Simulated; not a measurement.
Zone-centre phonons of NbN at 16 GPa: input and output

The calculation used DFT PBE, scalar-relativistic, plane waves, PAW.

Launched with:
```bash
dft run input.yaml --threads 1 --pin off --max-ram 3072MiB --backend cpu --events-out ev --progress --plain --runs-dir out
```

Input (bare energies are in eV):
```yaml
crystal:
  lattice:
    - [0.0, 2.1770298648, 2.1770298648]
    - [2.1770298648, 0.0, 2.1770298648]
    - [2.1770298648, 2.1770298648, 0.0]
  atoms:
    - { symbol: Nb, position: [0.5, 0.5, 0.5] }
    - { symbol: "N", position: [0.0, 0.0, 0.0] }
basis:
  ecutwfc: 420
kpoints:
  mp_grid: { grid: [16, 16, 16] }
hamiltonian:
  xc: pbe
scf:
  occupations: { method: fermi_dirac, width: 0.15 }
output:
  eigenvalues: true
phonons:
  method: dfpt
  eigenvectors: true
```

Results section of the output:
```
--- Phonons (Γ-DFPT): 2 representative perturbations + reference, on 349 of 4096 k-points (Σ response iterations 6) ---
  k mesh reduced under 8 symmetry operations, with k and −k counted as one. Each operation leaves every solved perturbation unchanged. A smaller set is not used because it would not reduce the number of displacements ...
  ASR residual: 2.004e-3 → 0.000e0 eV/Å²; symmetrization residual: 1.751e-6 eV/Å²
  ASR residual per site (eV/Å²): 2.00e-3 2.29e-4
  Γ frequencies (cm⁻¹): 0.00 0.00 0.00 435.19 435.19 435.19
  non-analytic LO–TO correction: not included (Born effective charges unavailable; polar crystals: no LO–TO splitting at Γ)
```

The run took 22 s on 1 thread of Intel(R) Xeon(R) Platinum 8488C (Sapphire Rapids) (shared host), peak memory 0.66 GiB.

In a metal, frequencies and elastic constants depend on the k mesh and the smearing, soft modes and shear constants most.